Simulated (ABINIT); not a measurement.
# SnTe (Fm-3m) in ABINIT: further runs

One crystal, SnTe, is run at these levels: BLYP+D2, BP86; tasks: equation of state, band structure.

All numbers are computed with ABINIT 10.8.3 (patched build); they aren't measurements. Logs are shortened: lines on timing, memory, paths and dates and some standing lists are left out, and cuts for length are marked. The log counts tension as positive stress, the text compression.

## (1) The crystal as given

The structure is cubic, space group Fm-3m (No. 225). Conventional cell: a = 6.302 Å, b = 6.302 Å, c = 6.302 Å, α = 90.00°, β = 90.00°, γ = 90.00°. Around Te (site symmetry m-3m) lie 6 Sn at 3.15 Å. Around Sn (site symmetry m-3m) lie 6 Te at 3.15 Å.

## (2) Equation of state, BLYP+D2

Input file run.abi:

```
ndtset 7
getwfk -1
scalecart1 3*0.9795861087
scalecart2 3*0.9864848297
scalecart3 3*0.9932883884
scalecart4 3*1.0000000000
scalecart5 3*1.0066227096
scalecart6 3*1.0131594038
scalecart7 3*1.0196128224

pp_dirpath "./"
pseudos "Te.GGA_PBE-JTH.xml, Sn.GGA_PBE-JTH.xml"

acell 3*1.0
rprim
     0.0000000000     5.9542435598     5.9542435598
     5.9542435598     0.0000000000     5.9542435598
     5.9542435598     5.9542435598     0.0000000000
ntypat 2
znucl 52 50
natom 2
typat 1 2
xred
     0.5000000000     0.5000000000     0.5000000000
     0.0000000000     0.0000000000     0.0000000000

ecut 15.0
pawecutdg 30.0

kptopt 1
ngkpt 7 7 7
nshiftk 1
shiftk 0.0 0.0 0.0

ixc -106131
vdw_xc 5

nband 14
occopt 3
tsmear 0.00183747

nstep 100
tolvrs 1.0e-9

iomode 3
prtwf 1
prtden 0
prteig 0
prtebands 0
enunit 1
```

Potentials or basis: JTH PAW PBE v2.0.

On the command line:

```bash
> abinit run.abi > log 2>&1
```

run.abo:

```text
.Version 10.8.3 of ABINIT
 DATASET    1 : space group Fm -3 m (#225); Bravais cF (face-center cubic)
================================================================================
 Values of the parameters that define the memory need for DATASET  1.
     intxc =       0    ionmov =       0      iscf =      17    lmnmax =      18
     lnmax =       6     mgfft =      30  mpssoang =       3    mqgrid =    3001
     natom =       2  nloc_mem =       2    nspden =       1   nspinor =       1
    nsppol =       1      nsym =      48    n1xccc =       1    ntypat =       2
    occopt =       3   xclevel =       2
       mpw =        1117          nfft =       27000          nkpt =          20
 PAW method is used; the additional fine FFT grid is defined by:
   mgfftf=        45    nfftf =     91125
================================================================================
================================================================================
[... 71 lines left out ...]
 DATASET    7 : space group Fm -3 m (#225); Bravais cF (face-center cubic)
================================================================================
 Values of the parameters that define the memory need for DATASET  7.
     intxc =       0    ionmov =       0      iscf =      17    lmnmax =      18
     lnmax =       6     mgfft =      30  mpssoang =       3    mqgrid =    3001
     natom =       2  nloc_mem =       2    nspden =       1   nspinor =       1
    nsppol =       1      nsym =      48    n1xccc =       1    ntypat =       2
    occopt =       3   xclevel =       2
       mpw =        1267          nfft =       27000          nkpt =          20
 PAW method is used; the additional fine FFT grid is defined by:
   mgfftf=        45    nfftf =     91125
================================================================================
================================================================================

--------------------------------------------------------------------------------
------------- Echo of variables that govern the present computation ------------
--------------------------------------------------------------------------------
 -outvars: echo values of preprocessed input variables --------
            acell      1.0000000000E+00  1.0000000000E+00  1.0000000000E+00 Bohr
              amu      1.27600000E+02  1.18710000E+02
             ecut      1.50000000E+01 Hartree
           enunit           1
           getwfk          -1
              ixc     -106131
           jdtset        1    2    3    4    5    6    7
         kptrlatt        7    0    0      0    7    0      0    0    7
          kptrlen1     5.77407275E+01
          kptrlen2     5.81473657E+01
          kptrlen3     5.85483947E+01
          kptrlen4     5.89440040E+01
          kptrlen5     5.93343730E+01
          kptrlen6     5.97196719E+01
          kptrlen7     6.01000623E+01
            natom           2
            nband          14
           ndtset           7
            ngfft          30      30      30
          ngfftdg          45      45      45
             nkpt          20
            nstep         100
             nsym          48
           ntypat           2
           occopt           3
        pawecutdg      3.00000000E+01 Hartree
         pawxcdev           0
           prtden           0
        prtebands           0
           prteig           0
            rprim1     0.0000000000E+00  5.8326942790E+00  5.8326942790E+00
                       5.8326942790E+00  0.0000000000E+00  5.8326942790E+00
                       5.8326942790E+00  5.8326942790E+00  0.0000000000E+00
            rprim2     0.0000000000E+00  5.8737709441E+00  5.8737709441E+00
                       5.8737709441E+00  0.0000000000E+00  5.8737709441E+00
                       5.8737709441E+00  5.8737709441E+00  0.0000000000E+00
            rprim3     0.0000000000E+00  5.9142809897E+00  5.9142809897E+00
                       5.9142809897E+00  0.0000000000E+00  5.9142809897E+00
                       5.9142809897E+00  5.9142809897E+00  0.0000000000E+00
            rprim4     0.0000000000E+00  5.9542435598E+00  5.9542435598E+00
                       5.9542435598E+00  0.0000000000E+00  5.9542435598E+00
                       5.9542435598E+00  5.9542435598E+00  0.0000000000E+00
            rprim5     0.0000000000E+00  5.9936767858E+00  5.9936767858E+00
                       5.9936767858E+00  0.0000000000E+00  5.9936767858E+00
                       5.9936767858E+00  5.9936767858E+00  0.0000000000E+00
            rprim6     0.0000000000E+00  6.0325978551E+00  6.0325978551E+00
                       6.0325978551E+00  0.0000000000E+00  6.0325978551E+00
                       6.0325978551E+00  6.0325978551E+00  0.0000000000E+00
            rprim7     0.0000000000E+00  6.0710230813E+00  6.0710230813E+00
                       6.0710230813E+00  0.0000000000E+00  6.0710230813E+00
                       6.0710230813E+00  6.0710230813E+00  0.0000000000E+00
          spgroup         225
           tolvrs      1.00000000E-09
           tsmear      1.83747000E-03 Hartree
            typat      1  2
           useylm           1
           vdw_xc           5
           xangst1     3.0865288885E+00  3.0865288885E+00  3.0865288885E+00
                       0.0000000000E+00  0.0000000000E+00  0.0000000000E+00
           xangst2     3.1082657236E+00  3.1082657236E+00  3.1082657236E+00
                       0.0000000000E+00  0.0000000000E+00  0.0000000000E+00
           xangst3     3.1297027165E+00  3.1297027165E+00  3.1297027165E+00
                       0.0000000000E+00  0.0000000000E+00  0.0000000000E+00
           xangst4     3.1508499979E+00  3.1508499979E+00  3.1508499979E+00
                       0.0000000000E+00  0.0000000000E+00  0.0000000000E+00
           xangst5     3.1717171624E+00  3.1717171624E+00  3.1717171624E+00
                       0.0000000000E+00  0.0000000000E+00  0.0000000000E+00
           xangst6     3.1923133053E+00  3.1923133053E+00  3.1923133053E+00
                       0.0000000000E+00  0.0000000000E+00  0.0000000000E+00
           xangst7     3.2126470593E+00  3.2126470593E+00  3.2126470593E+00
                       0.0000000000E+00  0.0000000000E+00  0.0000000000E+00
            xcart1     5.8326942790E+00  5.8326942790E+00  5.8326942790E+00
                       0.0000000000E+00  0.0000000000E+00  0.0000000000E+00
            xcart2     5.8737709441E+00  5.8737709441E+00  5.8737709441E+00
                       0.0000000000E+00  0.0000000000E+00  0.0000000000E+00
            xcart3     5.9142809897E+00  5.9142809897E+00  5.9142809897E+00
                       0.0000000000E+00  0.0000000000E+00  0.0000000000E+00
            xcart4     5.9542435598E+00  5.9542435598E+00  5.9542435598E+00
                       0.0000000000E+00  0.0000000000E+00  0.0000000000E+00
            xcart5     5.9936767858E+00  5.9936767858E+00  5.9936767858E+00
                       0.0000000000E+00  0.0000000000E+00  0.0000000000E+00
            xcart6     6.0325978551E+00  6.0325978551E+00  6.0325978551E+00
                       0.0000000000E+00  0.0000000000E+00  0.0000000000E+00
            xcart7     6.0710230813E+00  6.0710230813E+00  6.0710230813E+00
                       0.0000000000E+00  0.0000000000E+00  0.0000000000E+00
             xred      5.0000000000E-01  5.0000000000E-01  5.0000000000E-01
                       0.0000000000E+00  0.0000000000E+00  0.0000000000E+00
            znucl       52.00000   50.00000

================================================================================

 chkinp: Checking input parameters for consistency, jdtset=   1.

 chkinp: Checking input parameters for consistency, jdtset=   2.
[... 36 lines left out ...]
 getcut: wavevector=  0.0000  0.0000  0.0000  ngfft=  45  45  45
         ecut(hartree)=     30.000   => boxcut(ratio)=   2.16343

--- Pseudopotential description ------------------------------------------------
- pspini: atom type   1  psp file is ./Te.GGA_PBE-JTH.xml
 Pseudopotential format is: paw10
 basis_size (lnmax)=  4 (lmn_size=  8), orbitals=   0   0   1   1
 Spheres core radius: rc_sph= 2.31107438
 Shapefunction is SIN type: shapef(r)=[sin(pi*r/rshp)/(pi*r/rshp)]**2
 Radius for shape functions =  2.10488624
 Compensation charge density is not taken into account in XC energy/potential

- pspini: atom type   2  psp file is ./Sn.GGA_PBE-JTH.xml
 Pseudopotential format is: paw10
 basis_size (lnmax)=  6 (lmn_size= 18), orbitals=   0   0   1   1   2   2
 Spheres core radius: rc_sph= 2.51086398
 Shapefunction is BESSEL type: shapef(r,l)=aa(1,l)*jl(q(1,l)*r)+aa(2,l)*jl(q(2,l)*r)
 Radius for shape functions =  1.40702157
 Compensation charge density is not taken into account in XC energy/potential

   2.71771569E+03                                ecore*ucvol(ha*bohr**3)
--------------------------------------------------------------------------------

[... 1208 lines left out ...]
-Cartesian components of stress tensor (GPa)         [Pressure= -1.4123E-01 GPa]
- sigma(1 1)=  1.41232836E-01  sigma(3 2)=  0.00000000E+00
- sigma(2 2)=  1.41232836E-01  sigma(3 1)=  0.00000000E+00
- sigma(3 3)=  1.41232836E-01  sigma(2 1)=  0.00000000E+00

== END DATASET(S) ==============================================================
================================================================================

 -outvars: echo values of variables after computation  --------
            acell      1.0000000000E+00  1.0000000000E+00  1.0000000000E+00 Bohr
           etotal1    -7.7970035316E+01
           etotal2    -7.7971318461E+01
           etotal3    -7.7972297442E+01
           etotal4    -7.7973005540E+01
           etotal5    -7.7973476411E+01
           etotal6    -7.7973732623E+01
           etotal7    -7.7973796627E+01
            fcart1    -0.0000000000E+00 -0.0000000000E+00 -0.0000000000E+00
                      -0.0000000000E+00 -0.0000000000E+00 -0.0000000000E+00
            fcart2    -0.0000000000E+00 -0.0000000000E+00 -0.0000000000E+00
                      -0.0000000000E+00 -0.0000000000E+00 -0.0000000000E+00
            fcart3    -0.0000000000E+00 -0.0000000000E+00 -0.0000000000E+00
                      -0.0000000000E+00 -0.0000000000E+00 -0.0000000000E+00
            fcart4    -0.0000000000E+00 -0.0000000000E+00 -0.0000000000E+00
                      -0.0000000000E+00 -0.0000000000E+00 -0.0000000000E+00
            fcart5    -0.0000000000E+00 -0.0000000000E+00 -0.0000000000E+00
                      -0.0000000000E+00 -0.0000000000E+00 -0.0000000000E+00
[... 38 lines left out ...]
                       0.0000000000E+00  0.0000000000E+00  0.0000000000E+00
           xangst1     3.0865288885E+00  3.0865288885E+00  3.0865288885E+00
                       0.0000000000E+00  0.0000000000E+00  0.0000000000E+00
           xangst2     3.1082657236E+00  3.1082657236E+00  3.1082657236E+00
                       0.0000000000E+00  0.0000000000E+00  0.0000000000E+00
           xangst3     3.1297027165E+00  3.1297027165E+00  3.1297027165E+00
                       0.0000000000E+00  0.0000000000E+00  0.0000000000E+00
           xangst4     3.1508499979E+00  3.1508499979E+00  3.1508499979E+00
                       0.0000000000E+00  0.0000000000E+00  0.0000000000E+00
           xangst5     3.1717171624E+00  3.1717171624E+00  3.1717171624E+00
                       0.0000000000E+00  0.0000000000E+00  0.0000000000E+00
           xangst6     3.1923133053E+00  3.1923133053E+00  3.1923133053E+00
                       0.0000000000E+00  0.0000000000E+00  0.0000000000E+00
           xangst7     3.2126470593E+00  3.2126470593E+00  3.2126470593E+00
                       0.0000000000E+00  0.0000000000E+00  0.0000000000E+00
             xred      5.0000000000E-01  5.0000000000E-01  5.0000000000E-01
                       0.0000000000E+00  0.0000000000E+00  0.0000000000E+00
 Calculation completed.
```

It took 71 s on 1 thread of Arm Neoverse V2, shared host; peak memory 0.14 GiB.

What came out:

```
Equilibrium volume : 33.07 Å³/atom (rough: see the caveat)
Bulk modulus       : 32 GPa (rough)
```

Energy against volume, from the lowest point:
```csv
volume (Å³/atom),energy (meV/atom)
29.404,51.18
30.030,33.72
30.656,20.40
31.281,10.76
31.907,4.36
32.532,0.87
33.158,0.00
```

Caveat: the cutoff is too short for stress, so the log's stress isn't used; pressures at fixed basis lie under the slope of the energies; this odd mesh misses L, where the gap lies, so gap, dielectric constants and Born charges aren't listed; the minimum lies near or beyond the end of the volumes run; the PAW data sets were made with another functional, which shifts forces and pressure a little. Spin-orbit coupling is left out, which matters for the levels of Te.

## (3) Band structure, BP86

Input file run.abi:

```
# Datasets: ground state, then fixed potential
ndtset 2

# Pseudopotentials
pp_dirpath "./"
pseudos "Te.GGA_PBE-JTH.xml, Sn.GGA_PBE-JTH_sp.xml"

# Structure
acell 8.4205719959 8.4205719959 8.4205719959
rprim
     0.0000000000     0.7071067812     0.7071067812
     0.7071067812     0.0000000000     0.7071067812
     0.7071067812     0.7071067812     0.0000000000
ntypat 2
znucl 52 50
natom 2
typat 1 2
xred
     0.5000000000     0.5000000000     0.5000000000
     0.0000000000     0.0000000000     0.0000000000

# Plane-wave basis
ecut 408.170794 eV
pawecutdg 30.0

# Exchange and correlation
ixc -106132

# Bands and occupations
occopt 3
tsmear 0.05 eV

# SCF cycle
nstep 100

# Output
iomode 3
prtwf 0
prteig 0
prtebands 0
enunit 2
prtden1 1

# Dataset 1
kptopt1 1
ngkpt1 7 7 7
nshiftk1 1
shiftk1 0.0 0.0 0.0
nband1 9
tolvrs1 1.0e-9

# Dataset 2: bands along G-X-W-K-G-L-U-W-L-K
iscf2 -2
getden2 1
nband2 13
nbdbuf2 2
tolwfr2 1.0e-12
kptopt2 -9
ndivsm2 6
prteig2 1
prtvol2 -3
kptbounds2
     0.0000000000     0.0000000000     0.0000000000
     0.5000000000     0.0000000000     0.5000000000
     0.5000000000     0.2500000000     0.7500000000
     0.3750000000     0.3750000000     0.7500000000
     0.0000000000     0.0000000000     0.0000000000
     0.5000000000     0.5000000000     0.5000000000
     0.6250000000     0.2500000000     0.6250000000
     0.5000000000     0.2500000000     0.7500000000
     0.5000000000     0.5000000000     0.5000000000
     0.3750000000     0.3750000000     0.7500000000
```

Potentials or basis: JTH PAW PBE v2.0 sp.

On the command line:

```bash
> abinit run.abi > log 2>&1
```

Wall time 27 s (1 thread of Arm Neoverse V2, shared host); peak memory 0.12 GiB.

The run converged. Its results:

| Quantity | Value |
| --- | --- |
| Free energy | -326.0580 eV |
| Valence electrons inside the program's atomic spheres | Te 3.17; Sn 2.29 |

Levels at the corners of the path, in eV from the Fermi level:
```tsv
point	band 2	band 3	band 4	band 5	band 6	band 7	band 8	band 9
Γ	-4.85	-2.20	-2.20	-2.20	3.34	3.34	3.34	4.83
X	-6.64	-5.61	-3.79	-3.79	2.22	4.87	4.87	6.27
W	-7.51	-4.87	-4.87	-0.92	0.77	4.67	4.67	6.08
K	-7.55	-5.22	-3.31	-2.80	2.94	3.05	4.27	5.50
Γ	-4.85	-2.20	-2.20	-2.20	3.34	3.34	3.34	4.83
L	-8.44	-1.89	-1.89	-0.04	0.03	0.28	0.28	7.93
U	-7.55	-5.22	-3.31	-2.80	2.94	3.05	4.27	5.50
W	-7.51	-4.87	-4.87	-0.92	0.77	4.67	4.67	6.08
L	-8.44	-1.89	-1.89	-0.04	0.03	0.28	0.28	7.93
K	-7.55	-5.22	-3.31	-2.80	2.94	3.05	4.27	5.50
```

Caveat: the cutoff is too short for stress, so the log's stress isn't used; this odd mesh misses L, where the gap lies, so gap, dielectric constants and Born charges aren't listed; the PAW data sets were made with another functional, which shifts forces and pressure a little; spin-orbit coupling is left out, which moves the levels of the heavy elements; this set keeps more shells in the core, which shifts pressures and gaps.
